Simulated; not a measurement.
## Al2Ru: a faulty run and its cure

Intended: Al2Ru, PBEsol, plane waves and PAW. The input:

```yaml
crystal:
  lattice:
    - [0.0, 3.9898374997, 4.3915250777]
    - [2.3524746913, 0.0, 4.3915250777]
    - [2.3524746913, 3.9898374997, 0.0]
  atoms:
    - { symbol: Al, position: [0.07906103, 0.42093897, 0.07906103] }
    - { symbol: Al, position: [0.42093897, 0.07906103, 0.42093897] }
    - { symbol: Al, position: [0.17093897, 0.82906103, 0.17093897] }
    - { symbol: Al, position: [0.5, 0.5, 0.5] }
    - { symbol: Ru, position: [0.75, 0.75, 0.75] }
    - { symbol: Ru, position: [0.82906103, 0.17093897, 0.82906103] }
basis:
  ecutwfc: 420
kpoints:
  mp_grid: { grid: [10, 10, 10] }
hamiltonian:
  xc: pbesol
scf:
  occupations: { method: gaussian, width: 0.1 }
  max_iter: 97
output:
  forces: true
  stress: true
  eigenvalues: true
```

Command:

```bash
dft run input.yaml --threads 1 --pin off --max-ram 2560MiB --backend cpu --events-out ev --progress --plain --runs-dir out
```

From the log (HF is the Harris–Foulkes energy, dr2 the density residual in eV):

```text
Pseudopotential: Al, paw, valence charge 3, recommended cutoff 420 eV (normal)
Pseudopotential: Ru, paw, valence charge 16, recommended cutoff 420 eV (normal)
Crystal: 6 atoms, lattice volume = 82.438 Å³
Basis set: ecut = 420 eV, 1625 PW (Γ), exchange–correlation on 80×72×64 points (8 copies of the dense FFT grid, shifted against one another)
Bands: 28, of which v1, the nominal top of the filled ones, is band 22 counted from 1 (21 counted from 0)
Symmetry: 2 space group operations
Space group: C2 (ITA 5), of the structure as read, at distance tolerance 4.4e-5 Å
k-points: 282 of 1000 (time reversal used)
PAW frozen core: Al, regenerated for the run's functional, and the local potential with it (the file was generated under x = pbe(κ = 0.804, μ = 0.2195), c = pbe(β = 0.0667))
PAW frozen core: Ru, regenerated for the run's functional, and the local potential with it (the file was generated under x = pbe(κ = 0.804, μ = 0.2195), c = pbe(β = 0.0667))
Initial density: superposition of atomic densities, corrected by the library's trained network
SCF iter   1: HF=-13732.251938 eV  Δρ=7.28e-3  dr2=2.06e-2
SCF iter   2: HF=-13732.247270 eV  Δρ=3.39e-3  dr2=5.72e-3
SCF iter   3: HF=-13732.245620 eV  Δρ=5.35e-4  dr2=3.02e-4
SCF iter   4: HF=-13732.245554 eV  Δρ=1.23e-4  dr2=9.95e-6
SCF iter   5: HF=-13732.245546 eV  Δρ=3.58e-5  dr2=5.95e-7
SCF iter   6: F=-13732.245546 eV  HF=-13732.245546 eV  Δρ=5.03e-6  dr2=1.44e-8
SCF 1 converged in 6 iterations: F = -13732.245546 eV  dr2 = 1.44e-8
SCF converged after 6 iterations
Free energy (F): -13732.245546 eV
E sigma→0 (E₀):  -13732.235050 eV
Entropy (-TS):   -0.020992 eV (-3.499 meV/atom)
Fermi energy:    14.060732 eV
--- Forces (eV/Å), atoms counted from 1 ---
  atom   1  Al     0.00000000     0.38560302     0.00000000
  atom   2  Al     0.00000000    -0.56494987     0.00000000
  atom   3  Al     0.00000000    -0.14936144     0.00000000
  atom   4  Al     0.00000000     0.08279081     0.00000000
  atom   5  Ru     0.00000000    -1.27482462     0.00000000
  atom   6  Ru     0.00000000     1.52073872     0.00000000
--- Stress (GPa, compression-positive) ---
        1.034659       0.000000       9.705902
        0.000000      -3.464463       0.000000
        9.705904       0.000000      21.393715
  P = ⅓ Tr σ = 6.3213 GPa (63.213 kbar)
```

Task: What is the cause?
A. An atom left out of the cell, with fixed occupations
B. Two atoms' positions swapped
C. A key that the program doesn't know
D. Starting moments without spin polarisation
E. An atom listed twice

Result: B. Two unlike atoms sit on each other's sites. The cure is the atoms on their own sites.

Mended input, as a difference (which also takes the smearing and iteration limit of the reference run):

```diff
 crystal:
   atoms:
-    - { symbol: Al, position: [0.5, 0.5, 0.5] }
+    - { symbol: Al, position: [0.82906103, 0.17093897, 0.82906103] }
-    - { symbol: Ru, position: [0.82906103, 0.17093897, 0.82906103] }
+    - { symbol: Ru, position: [0.5, 0.5, 0.5] }
 scf:
-  occupations: { method: gaussian, width: 0.1 }
-  max_iter: 97
+  occupations: { method: gaussian, width: 0.01 }
```

Result of the mended run: a gap on the mesh of 0.08 eV, a pressure of -0.53 GPa. The faulty run's energy lay 514 meV per atom higher.

The mended run took 25 s on 1 thread of Intel(R) Xeon(R) Processor @ 2.70GHz (shared host), peak memory 0.57 GiB.